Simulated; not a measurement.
## LuAs: band structure with BLYP

The system is LuAs.

```
CELL_PARAMETERS angstrom
0.00000 2.83819 2.83819
2.83819 0.00000 2.83819
2.83819 2.83819 0.00000
ATOMIC_POSITIONS crystal
Lu 0.50000 0.50000 0.50000
As 0.00000 0.00000 0.00000
```

The cell is a database's computed one.

| Item | Value |
| --- | --- |
| Program | unnamed code |
| Task | band structure |
| Functional | BLYP |
| Potentials or basis | all-electron LAPW, scalar-relativistic |
| Cutoff | 244 eV (chosen from the basis error) |
| Basis error allowed | 0.001 eV/atom |
| k mesh | 8 × 8 × 8 |
| Occupations | fermi-dirac, width 0.05 eV |
| Spin | no spin polarisation |

- Pressure: 4.7 GPa
- Band gap along the path: none (metal or under the smearing width)

Levels at the corners of the path, in eV from the Fermi level:
```
point  band 25  band 26  band 27  band 28  band 29  band 30  band 31  band 32  band 33  band 34
    Γ    -4.84    -4.84     0.67     0.67     0.67     1.61     1.61     1.61     2.44     2.44
    X    -4.85    -4.85    -3.07    -0.76    -0.76    -0.28     2.99     3.56     4.99     4.99
    W    -4.85    -4.84    -2.61    -2.58    -2.58     3.11     3.11     3.39     5.00     5.29
    K    -4.85    -4.84    -3.03    -2.85    -1.47     1.44     4.32     4.42     4.84     5.30
    Γ    -4.84    -4.84     0.67     0.67     0.67     1.61     1.61     1.61     2.44     2.44
    L    -4.85    -4.84    -4.83    -2.05    -2.05     4.15     4.15     4.16     4.23     7.59
    U    -4.85    -4.84    -3.03    -2.85    -1.47     1.44     4.32     4.42     4.84     5.30
    W    -4.85    -4.84    -2.61    -2.58    -2.58     3.11     3.11     3.39     5.00     5.29
```

It took 20 s on 1 thread of Arm Neoverse V1, on a shared host, peak memory 0.32 GiB.

Caveat: spin-orbit coupling is left out, which moves the levels of the heavy elements.
